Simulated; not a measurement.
**Magnetic states of FeBO₃**

```yaml
crystal:
  lattice:
    - [2.31300, 1.33541, 4.83100]
    - [-2.31300, 1.33541, 4.83100]
    - [0.00000, -2.67082, 4.83100]
  atoms:
    - { symbol: Fe, position: [0.00000, 0.00000, 0.00000] }
    - { symbol: Fe, position: [0.50000, 0.50000, 0.50000] }
    - { symbol: B, position: [0.25000, 0.25000, 0.25000] }
    - { symbol: B, position: [0.75000, 0.75000, 0.75000] }
    - { symbol: O, position: [0.54810, 0.95190, 0.25000] }
    - { symbol: O, position: [0.25000, 0.54810, 0.95190] }
    - { symbol: O, position: [0.95190, 0.25000, 0.54810] }
    - { symbol: O, position: [0.45190, 0.04810, 0.75000] }
    - { symbol: O, position: [0.75000, 0.45190, 0.04810] }
    - { symbol: O, position: [0.04810, 0.75000, 0.45190] }
```

Method: PBE with U_eff = 4.0 eV on Fe d (all-electron-ortho-atomic projectors), PAW datasets, plane waves to 420 eV, 6×6×6 Γ-centred mesh, fermi-dirac occupations of width 0.050 eV. The atoms are fixed and numbered as listed; spin is collinear, without spin-orbit coupling.

The cycle has several fixed points for this cell. Moments (μB):

```csv
state,Fe1,Fe2,other atoms together,size of the net moment a cell
A,4.01,4.01,0.88,10.00
B,0.00,0.00,0.00,0.00
C,3.95,-3.95,0.00,0.00
```

Site moments are taken in small spheres that don't touch (radius about 0.4 of the atom's shortest bond), so those of the magnetic atoms read low, and they needn't add up to the net moment. State B was run without spin polarisation.

Problem. What is the order in energy at zero smearing?

Solution. State C (antiparallel, compensated) is lowest; A (parallel moments) lies 29 meV above it, B (without moments) lies 421 meV above it, all counted an atom of the cell.

Problem. What do states A and C say about the exchange?

Solution. Between A and C the moments keep their size (4.01 against 3.95 μB in the mean), so the difference mostly measures the exchange between the flipped sites: the antiparallel order gains 147 meV for each Fe atom. The nearest flipped pair stands 3.60 Å apart. Flipped pairs are linked through O; the widest Fe–O–Fe angle among the nearer links is 125°, at 3.60 Å between the metal atoms.

Problem. How much does the cell gain by forming moments?

Solution. 421 meV an atom of the cell, or 2105 meV for each Fe atom, against state B, which has none. A run without spin would miss this and give wrong energies and forces. That state isn't the paramagnet, which keeps its moments, so this is no ordering energy, and a U raises it further by its penalty on part-filled orbitals.

The cell is that of a Crystallography Open Database entry, unchanged.

Caveats: only orders that fit this cell and collinear spins were tried, so the true order may need a larger cell or canted moments; atoms and cell are not relaxed, and each state would relax in its own way; the U is a value in common use, not computed for this crystal; the k mesh is coarse, so differences of a few meV are uncertain where a state is a metal; at this level the entry's cell stands at +7 GPa (positive in compression); one start a pattern, so a lower state of the same pattern may exist.
